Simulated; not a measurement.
# ScB2 (P6/mmm): further runs, part 2 of 3

Earlier steps stand in the parts before.

## 4. Band structure, PBEsol+U

Input file input.yaml:

```yaml
crystal:
  lattice:
    - [3.15, 0.0, 0.0]
    - [-1.575, 2.7279800219, 0.0]
    - [0.0, 0.0, 3.52]
  atoms:
    - { symbol: Sc, position: [0.0, 0.0, 0.0] }
    - { symbol: B, position: [0.6666666667, 0.3333333333, 0.5] }
    - { symbol: B, position: [0.3333333333, 0.6666666667, 0.5] }
hamiltonian:
  xc: pbesol
  pseudopotentials: { kind: paw }
  hubbard: { sites: [{ species: Sc, l: d, u_eff: 2.0 }] }
kpoints:
  mp_grid: { grid: [10, 10, 8] }
  band_path:
    path:
      - [[0.0, 0.0, 0.0], [0.5, 0.0, 0.0], [0.3333333333, 0.3333333333, 0.0], [0.0, 0.0, 0.0], [0.0, 0.0, 0.5], [0.5, 0.0, 0.5], [0.3333333333, 0.3333333333, 0.5], [0.0, 0.0, 0.5]]
      - [[0.5, 0.0, 0.5], [0.5, 0.0, 0.0]]
      - [[0.3333333333, 0.3333333333, 0.0], [0.3333333333, 0.3333333333, 0.5]]
    npoints: 14
scf:
  occupations: { method: fermi_dirac, width: 0.05 }
  n_extra_bands: 7
output:
  forces: true
  stress: true
  eigenvalues: true
  fatbands: false
```

Potentials or basis: built-in PAW.

Run with:

```console
dft run input.yaml --threads 2 --pin off --max-ram 5632MiB --backend cpu --events-out ev --progress --plain --runs-dir out
```

Output:

```text
Warning: RAYON_NUM_THREADS=2 ignored (pool sized by the plan → 2); use --threads N
Sc: projections on atomic orbitals take those of the free atom [Ne] 3s2 3p6 3d1 4s2, of charge +0.00 (hamiltonian.pseudopotentials.projection_atoms); the dataset's partial waves leave at most 3.7e-7 of an orbital's norm unspanned inside its sphere
B: projections on atomic orbitals take those of the free atom [He] 2s2 2p1, of charge +0.00 (hamiltonian.pseudopotentials.projection_atoms); the dataset's partial waves leave at most 3.0e-9 of an orbital's norm unspanned inside its sphere
scf.n_extra_bands = 7 over 9 filled bands (N_el = 17.0): the run solves 16 bands
Engine: dft, x86_64-unknown-linux-gnu
Pseudopotentials: kind: paw
Pseudopotential: Sc, paw, valence charge 11, recommended cutoff 420 eV (normal), Sc.paw
Pseudopotential: B, paw, valence charge 3, recommended cutoff 420 eV (normal), B.paw
Functional definition: PBEsol
  exchange = pbesol_x
  correlation = pbesol_c
Crystal: 3 atoms, lattice volume = 30.248 Å³
Basis set: ecut = 420 eV, 563 PW (Γ), exchange–correlation on 48×48×48 points (8 copies of the dense FFT grid, shifted against one another)
Bands: 16, of which v1, the nominal top of the filled ones, is band 9 counted from 1 (8 counted from 0)
Symmetry: 24 space group operations
Space group: P6/mmm (ITA 191), of the structure as read, at distance tolerance 3.1e-5 Å
k-points: 70 of 800
Non-local potential: Sc, projectors of the file, l = 0: 3, l = 1: 2, l = 2: 3, l = 3: 1
Non-local potential: B, projectors of the file, l = 0: 2, l = 1: 2, l = 2: 1
PAW form: soft (Blöchl's): semilocal exchange-correlation on the pseudo side does not see the compensation charge
PAW frozen core: Sc, regenerated for the run's functional, and the local potential with it (the file was generated under x = pbe(κ = 0.804, μ = 0.2195149727645171), c = pbe(β = 0.06672455060314922))
PAW frozen core: B, regenerated for the run's functional, and the local potential with it (the file was generated under x = pbe(κ = 0.804, μ = 0.2195149727645171), c = pbe(β = 0.06672455060314922))
[... 25 lines left out ...]
  E_kinetic    = 361.241594
  E_local      = -734.443978  (includes V_loc(G=0)·N_el)
  E_nonlocal   = 103.906744
  E_hartree    = 251.592036
  E_xc         = -169.711257
  E_vxc        = -207.978906  (∫ρ·V_xc dr)
  E_hubbard    = 1.448888  (on-site DFT+U / exact-exchange correction)
  E_vhub       = 1.119077  (the Hubbard potential's part of the band-sum identity)
  E_paw        = -1082.271780  (= ΣΔE_a)
  E_vpaw       = -120.271593  (= ΣTr[D̂ρ^β])
  E_aug_tail   = 0.000001  (compensation charges beyond the density's cutoff)
  E_ewald      = -1149.816947
  E_core_change = 0.158447  (= ΣΔE_core)
  E_smearing   = -0.007106  (= −TS)
  E_closure    = 0.000000  (closes the sum)
  Σ components = -2417.903359   (vs F -2417.903359, Δ=0.00e0)
--- Forces (eV/Å), atoms counted from 1 ---
  atom   1  Sc    -0.00000000    -0.00000000     0.00000000
  atom   2  B     -0.00000000    -0.00000000     0.00000000
  atom   3  B     -0.00000000     0.00000000    -0.00000000
  max |Σ_I F_I| component: 1.48e-16 eV/Å
--- Stress (GPa, compression-positive) ---
       -2.844634      -0.000000      -0.000000
       -0.000000      -2.844634       0.000000
       -0.000000       0.000000      -1.322211
  P = ⅓ Tr σ = -2.3372 GPa (-23.372 kbar)
--- Band table (eV; the first three rows and the last of 70) ---
  k-point 0: bands = ["-36.4455", "-15.2482", "-14.9402", "-14.9402", "0.4885", "10.4681", "11.3204", "11.3204", "12.0108", "16.3672", "16.3672", "17.0925", "17.0925", "18.5678", "18.5678", "18.9448"]
  k-point 1: bands = ["-36.4433", "-15.2746", "-14.9384", "-14.9384", "0.6599", "9.4269", "11.4458", "11.4458", "12.9629", "15.8008", "15.8008", "16.7913", "16.7913", "18.9587", "19.3722", "19.3722"]
  k-point 2: bands = ["-36.4377", "-15.3383", "-14.9340", "-14.9340", "1.1272", "7.9449", "11.8019", "11.8019", "14.2190", "14.9952", "14.9952", "16.0423", "16.0423", "18.9945", "20.8268", "20.8268"]
  k-point 69: bands = ["-36.3606", "-15.2989", "-15.2909", "-15.2054", "4.6813", "5.6682", "7.9663", "10.3284", "10.7655", "16.9349", "17.9003", "18.0507", "18.1138", "18.8139", "19.6922", "22.5953"]
Occupation matrices written to <dir>
```

bands.tsv:

```text
# k_distance	band_0	band_1	band_2	band_3	band_4	band_5	band_6	band_7	band_8	band_9	band_10	band_11	band_12	band_13	band_14	band_15
# fermi_ev = 12.321691
[... 145 lines left out ...]
8.778805	-48.682227	-27.594899	-27.581733	-27.581733	-7.129418	-7.129418	-4.602362	-1.646949	-1.646949	4.646080	5.273143	5.273143	6.393057	6.393057	7.467632	10.786143
8.842555	-48.681700	-27.603320	-27.580267	-27.580267	-7.142089	-7.142089	-4.518107	-1.693038	-1.693038	4.653771	5.471139	5.471139	6.259350	6.259350	7.298595	10.778469
8.906305	-48.681373	-27.608559	-27.579362	-27.579362	-7.150045	-7.150045	-4.464946	-1.720866	-1.720866	4.655488	5.628936	5.628936	6.141877	6.141877	7.198933	10.772403
8.970055	-48.681261	-27.610332	-27.579054	-27.579054	-7.152745	-7.152745	-4.446743	-1.730133	-1.730133	4.655472	5.700218	5.700218	6.084361	6.084361	7.166134	10.770144
```

occupation_matrices:

```text
# The occupation matrices of the corrected shells as a run of the program 0.0.0 ended. An entry of
# hamiltonian.hubbard.sites starts from them by `starting_ns: <path of this file>`, where that key's refused
# combinations let it.
# Free energy -2417.903359 eV.
# projection_atom_Sc: [Ne] 3s2 3p6 3d1 4s2
# projection_atom_B: [He] 2s2 2p1
format: dft-occupation-matrices/1
state: converged
spin: unpolarized
projectors: all-electron-ortho-atomic
projection_frame: null
lattice: # Å
  - [3.149999999987886, 0.0, 0.0]
  - [-1.574999999993943, 2.727980021910491, 0.0]
  - [0.0, 0.0, 3.52]
atoms: # fractions of the lattice vectors
  - {symbol: Sc, position: [0.0, 0.0, 0.0]}
  - {symbol: B, position: [0.6666666666666666, 0.3333333333333333, 0.5]}
  - {symbol: B, position: [0.3333333333333333, 0.6666666666666666, 0.5]}
sites: # a site counts the atoms from 0
  - {site: 0, l: d, shell: 3, starting_ns: [{spin: up, occupation_matrix: site0_d}]} # 1.779 electrons, filled orbitals 0
occupation_matrices: # on the real harmonics m = 0, +1, -1, ... of the Cartesian axes; of spinors up first
  site0_d:
    matrix:
      - [0.10508136225721565, 1.12652226132603e-18, -3.1000105144969353e-18, -6.306500765095781e-19, 5.354657928528686e-19]
      - [1.12652226132603e-18, 0.20128389242381145, -4.0615672288353426e-19, 8.529055502802041e-18, -8.942225415930858e-18]
      - [-2.6301895730865502e-18, 2.752414611066746e-20, 0.2012838924238114, -8.701844142478656e-18, 5.4852709020930116e-18]
      - [-2.365373552486385e-18, 8.529055502802041e-18, -7.979042694154986e-18, 0.19086183516164446, -1.2517696220565602e-18]
      - [3.909055031881347e-19, -8.725384981433757e-18, 5.4852709020930116e-18, -1.685450491050762e-18, 0.19086183516164446]
```

Run time: 1.2 s. Hardware: 2 threads of AMD EPYC 9R45 (Zen 5), shared host; peak memory 0.4 GiB.

What came out:

```yaml
Free_energy: -2417.9034 eV
Pressure: -2.3 GPa
Band_gap_on_the_k_mesh: none (metal or under the smearing width)
```

Levels at the corners of the path, in eV from the Fermi level:
| point | band 6 | band 7 | band 8 | band 9 | band 10 | band 11 | band 12 | band 13 |
| --- | --- | --- | --- | --- | --- | --- | --- | --- |
| Γ | -1.85 | -1.00 | -1.00 | -0.31 | 4.05 | 4.05 | 4.77 | 4.77 |
| M | -7.73 | -2.12 | -1.99 | -0.36 | 3.35 | 3.39 | 4.99 | 5.27 |
| K | -6.95 | -5.69 | -0.61 | -0.61 | 2.97 | 2.97 | 4.26 | 7.84 |
| Γ | -1.85 | -1.00 | -1.00 | -0.31 | 4.05 | 4.05 | 4.77 | 4.77 |
| A | -6.14 | 0.28 | 0.28 | 1.94 | 1.94 | 2.43 | 2.43 | 3.25 |
| L | -6.36 | -3.04 | -2.22 | -2.00 | 4.43 | 5.16 | 5.30 | 5.80 |
| H | -7.15 | -4.45 | -1.73 | -1.73 | 4.66 | 5.70 | 5.70 | 6.08 |
| A | -6.14 | 0.28 | 0.28 | 1.94 | 1.94 | 2.43 | 2.43 | 3.25 |
| L | -6.36 | -3.04 | -2.22 | -2.00 | 4.43 | 5.16 | 5.30 | 5.80 |
| M | -7.73 | -2.12 | -1.99 | -0.36 | 3.35 | 3.39 | 4.99 | 5.27 |
| K | -6.95 | -5.69 | -0.61 | -0.61 | 2.97 | 2.97 | 4.26 | 7.84 |
| H | -7.15 | -4.45 | -1.73 | -1.73 | 4.66 | 5.70 | 5.70 | 6.08 |

Eigenvalues of the final occupation matrices:
```csv
site,spin,trace,eigenvalues
site 1,1,0.89,0.11 0.19 0.19 0.20 0.20
```

Caveat: U without spin polarisation on a metal has little footing; the PAW data sets come from PBE, with cores solved anew for the run's functional, which leaves a small shift of forces and pressure; the U is typed as a test and isn't derived for this compound.

## 5. Band structure, PBEsol+U

input.yaml: that of step 4 with these lines changed.

```diff
@@ -12,3 +12,3 @@
   pseudopotentials: { kind: paw }
-  hubbard: { sites: [{ species: Sc, l: d, u_eff: 2.0 }] }
+  hubbard: { sites: [{ species: Sc, l: d, u_eff: 3.0 }] }
 kpoints:
@@ -29 +29,5 @@
   fatbands: false
+  write_density: true
+  write_potential: true
+  elf: true
+  volumetric_format: npy
```

Potentials or basis: built-in PAW.

Run with:

```console
dft run input.yaml --threads 2 --pin off --max-ram 5632MiB --backend cpu --events-out ev --progress --plain --runs-dir out
```

Output:

```text
Warning: RAYON_NUM_THREADS=2 ignored (pool sized by the plan → 2); use --threads N
Sc: projections on atomic orbitals take those of the free atom [Ne] 3s2 3p6 3d1 4s2, of charge +0.00 (hamiltonian.pseudopotentials.projection_atoms); the dataset's partial waves leave at most 3.7e-7 of an orbital's norm unspanned inside its sphere
B: projections on atomic orbitals take those of the free atom [He] 2s2 2p1, of charge +0.00 (hamiltonian.pseudopotentials.projection_atoms); the dataset's partial waves leave at most 3.0e-9 of an orbital's norm unspanned inside its sphere
scf.n_extra_bands = 7 over 9 filled bands (N_el = 17.0): the run solves 16 bands
Engine: dft, x86_64-unknown-linux-gnu
Pseudopotentials: kind: paw
Pseudopotential: Sc, paw, valence charge 11, recommended cutoff 420 eV (normal), Sc.paw
Pseudopotential: B, paw, valence charge 3, recommended cutoff 420 eV (normal), B.paw
Functional definition: PBEsol
  exchange = pbesol_x
  correlation = pbesol_c
Crystal: 3 atoms, lattice volume = 30.248 Å³
Basis set: ecut = 420 eV, 563 PW (Γ), exchange–correlation on 48×48×48 points (8 copies of the dense FFT grid, shifted against one another)
Bands: 16, of which v1, the nominal top of the filled ones, is band 9 counted from 1 (8 counted from 0)
Symmetry: 24 space group operations
Space group: P6/mmm (ITA 191), of the structure as read, at distance tolerance 3.1e-5 Å
k-points: 70 of 800
Non-local potential: Sc, projectors of the file, l = 0: 3, l = 1: 2, l = 2: 3, l = 3: 1
Non-local potential: B, projectors of the file, l = 0: 2, l = 1: 2, l = 2: 1
PAW form: soft (Blöchl's): semilocal exchange-correlation on the pseudo side does not see the compensation charge
PAW frozen core: Sc, regenerated for the run's functional, and the local potential with it (the file was generated under x = pbe(κ = 0.804, μ = 0.2195149727645171), c = pbe(β = 0.06672455060314922))
PAW frozen core: B, regenerated for the run's functional, and the local potential with it (the file was generated under x = pbe(κ = 0.804, μ = 0.2195149727645171), c = pbe(β = 0.06672455060314922))
PAW one-centre angular grid: Sc, 590 points (default); XC on 64 Gauss nodes
PAW one-centre angular grid: B, 110 points (default); XC on 64 Gauss nodes
Initial density: superposition of atomic densities (chi_scale 0.1, normalization cell, long waves kept (reshape's long-wave potential 0.00 eV rms))
Initial wavefunctions: pseudopotential atomic-orbital guess
Functional: x = pbesol(κ = 0.804, μ = 0.12345679012345678), c = pbesol(β = 0.046)
SCF iter   1: F=—  HF=-2418.220827 eV  |F-HF|=—  |Δ(HF+E_count)|=         —  Δρ=7.76e-2  dr2=3.44e0  ethr=3.10e-3  ⟨swp⟩=5.0  Hψ=5020  notcnv=0
preconditioner: auto → none  [metal: Δε(μ)=0.057 eV  Ē_g=11.386 eV  σ=0.050 eV  W_gap=0.27  n_scr=8 (ndim 8)  ℏωp=20.3 eV  f_vac=0.000  D(μ)=0.48/eV (n_scr^D=0)  sad-step TF]
SCF iter   2: F=—  HF=-2417.375135 eV  |F-HF|=—  |Δ(HF+E_count)|=   8.46e-1  Δρ=3.78e-2  dr2=8.16e-1  ethr=3.10e-3  ⟨swp⟩=2.9  Hψ=2511  notcnv=0  defer=142
SCF iter   3: F=—  HF=-2417.188338 eV  |F-HF|=—  |Δ(HF+E_count)|=   1.87e-1  Δρ=8.37e-3  dr2=3.48e-2  ethr=3.10e-3  ⟨swp⟩=2.6  Hψ=1746  notcnv=0  defer=142
SCF iter   4: F=—  HF=-2417.187612 eV  |F-HF|=—  |Δ(HF+E_count)|=   7.26e-4  Δρ=1.99e-3  dr2=2.69e-3  ethr=2.05e-4  ⟨swp⟩=2.0  Hψ=2059  notcnv=0  defer=156
SCF iter   5: F=—  HF=-2417.187025 eV  |F-HF|=—  |Δ(HF+E_count)|=   5.87e-4  Δρ=3.75e-4  dr2=6.63e-5  ethr=1.59e-5  ⟨swp⟩=2.1  Hψ=1173  notcnv=0  defer=156
SCF iter   6: F=—  HF=-2417.187020 eV  |F-HF|=—  |Δ(HF+E_count)|=   4.41e-6  Δρ=5.69e-5  dr2=1.66e-6  ethr=3.90e-7  ⟨swp⟩=2.3  Hψ=1241  notcnv=0  defer=156
SCF iter   7: F=-2417.187020 eV  HF=-2417.187020 eV  |F-HF|=1.83e-8  |Δ(HF+E_count)|=   3.82e-8  Δρ=1.01e-5  dr2=2.99e-8  ethr=5.88e-10  ⟨swp⟩=11.5  Hψ=6993  notcnv=0
SCF 1 converged in 7 iterations: F = -2417.187020 eV  dr2 = 2.99e-8
NSCF: frozen V_eff on 129 k-points
SCF converged after 7 iterations
Free energy (F): -2417.187020 eV
Harris-Foulkes:  -2417.187020 eV  (|F-HF|=1.83e-8)
Internal energy: -2417.180993 eV  (E = F + TS)
E sigma→0 (E₀):  -2417.184007 eV
Entropy (-TS):   -0.006027 eV (-2.009 meV/atom)
Fermi energy:    12.512725 eV
--- Per-component energies (eV) ---
  E_band       = -93.740528
  E_kinetic    = 361.311414
  E_local      = -732.955847  (includes V_loc(G=0)·N_el)
  E_nonlocal   = 103.439791
  E_hartree    = 250.426447
  E_xc         = -169.800310
  E_vxc        = -208.087800  (∫ρ·V_xc dr)
  E_hubbard    = 2.124797  (on-site DFT+U / exact-exchange correction)
  E_vhub       = 1.652233  (the Hubbard potential's part of the band-sum identity)
  E_paw        = -1082.068786  (= ΣΔE_a)
  E_vpaw       = -119.947909  (= ΣTr[D̂ρ^β])
  E_aug_tail   = 0.000001  (compensation charges beyond the density's cutoff)
  E_ewald      = -1149.816947
  E_core_change = 0.158447  (= ΣΔE_core)
  E_smearing   = -0.006027  (= −TS)
  E_closure    = 0.000000  (closes the sum)
  Σ components = -2417.187020   (vs F -2417.187020, Δ=0.00e0)
--- Forces (eV/Å), atoms counted from 1 ---
  atom   1  Sc    -0.00000000    -0.00000000     0.00000000
  atom   2  B      0.00000000    -0.00000000     0.00000000
  atom   3  B     -0.00000000     0.00000000    -0.00000000
  max |Σ_I F_I| component: 5.55e-17 eV/Å
--- Stress (GPa, compression-positive) ---
       -1.663425       0.000000      -0.000000
       -0.000000      -1.663425       0.000000
       -0.000000       0.000000       0.342941
  P = ⅓ Tr σ = -0.9946 GPa (-9.946 kbar)
--- Band table (eV; the first three rows and the last of 70) ---
  k-point 0: bands = ["-36.6273", "-15.4172", "-15.1133", "-15.1133", "0.5447", "10.5087", "11.4520", "11.4520", "12.2898", "16.5420", "16.5420", "17.2424", "17.2424", "18.6276", "18.6276", "18.9950"]
  k-point 1: bands = ["-36.6248", "-15.4428", "-15.1115", "-15.1115", "0.7150", "9.4949", "11.5753", "11.5753", "13.2179", "15.9656", "15.9656", "16.9451", "16.9451", "19.0084", "19.4411", "19.4411"]
  k-point 2: bands = ["-36.6183", "-15.5046", "-15.1073", "-15.1073", "1.1810", "8.0014", "11.9242", "11.9242", "14.4867", "15.1605", "15.1605", "16.2072", "16.2072", "19.0426", "20.8933", "20.8933"]
  k-point 69: bands = ["-36.5437", "-15.4665", "-15.4588", "-15.3739", "4.8109", "5.7928", "8.0318", "10.3970", "10.8763", "17.2077", "18.0202", "18.1727", "18.2269", "18.8973", "19.6674", "22.6783"]
Occupation matrices written to <dir>
```

Wall time 1.3 s (2 threads of AMD EPYC 9R45 (Zen 5), shared host); peak memory 0.42 GiB.

Results:

```yaml
Free_energy: -2417.1870 eV
Pressure: -1.0 GPa
Band_gap_on_the_k_mesh: none (metal or under the smearing width)
```

Stress tensor (GPa, compression positive):
```
-1.66  0.00  0.00
 0.00 -1.66  0.00
 0.00  0.00  0.34
```

Levels at the corners of the path, in eV from the Fermi level:
| point | band 5 | band 6 | band 7 | band 8 | band 9 | band 10 | band 11 | band 12 | band 13 | band 14 |
| --- | --- | --- | --- | --- | --- | --- | --- | --- | --- | --- |
| Γ | -11.97 | -2.00 | -1.06 | -1.06 | -0.22 | 4.03 | 4.03 | 4.73 | 4.73 | 6.11 |
| M | -8.05 | -7.82 | -2.23 | -2.04 | -0.30 | 3.21 | 3.39 | 4.97 | 5.28 | 6.71 |
| K | -7.06 | -7.06 | -5.79 | -0.66 | -0.66 | 2.96 | 2.96 | 4.33 | 7.73 | 7.73 |
| Γ | -11.97 | -2.00 | -1.06 | -1.06 | -0.22 | 4.03 | 4.03 | 4.73 | 4.73 | 6.11 |
| A | -10.43 | -6.30 | 0.18 | 0.18 | 1.92 | 1.92 | 2.44 | 2.44 | 3.34 | 6.59 |
| L | -8.33 | -6.49 | -3.11 | -2.27 | -2.18 | 4.50 | 5.14 | 5.17 | 5.71 | 6.00 |
| H | -7.21 | -7.21 | -4.58 | -1.83 | -1.83 | 4.74 | 5.63 | 5.63 | 5.99 | 5.99 |
| A | -10.43 | -6.30 | 0.18 | 0.18 | 1.92 | 1.92 | 2.44 | 2.44 | 3.34 | 6.59 |
| L | -8.33 | -6.49 | -3.11 | -2.27 | -2.18 | 4.50 | 5.14 | 5.17 | 5.71 | 6.00 |
| M | -8.05 | -7.82 | -2.23 | -2.04 | -0.30 | 3.21 | 3.39 | 4.97 | 5.28 | 6.71 |
| K | -7.06 | -7.06 | -5.79 | -0.66 | -0.66 | 2.96 | 2.96 | 4.33 | 7.73 | 7.73 |
| H | -7.21 | -7.21 | -4.58 | -1.83 | -1.83 | 4.74 | 5.63 | 5.63 | 5.99 | 5.99 |

Eigenvalues of the final occupation matrices:
| site | spin | trace | eigenvalues |
| --- | --- | --- | --- |
| site 1 | 1 | 0.87 | 0.10 0.19 0.19 0.20 0.20 |

Caveat: U without spin polarisation on a metal has little footing; the PAW data sets come from PBE, with cores solved anew for the run's functional, which leaves a small shift of forces and pressure; the U is typed as a test and isn't derived for this compound.

(Part 2 of 3 ends here.)
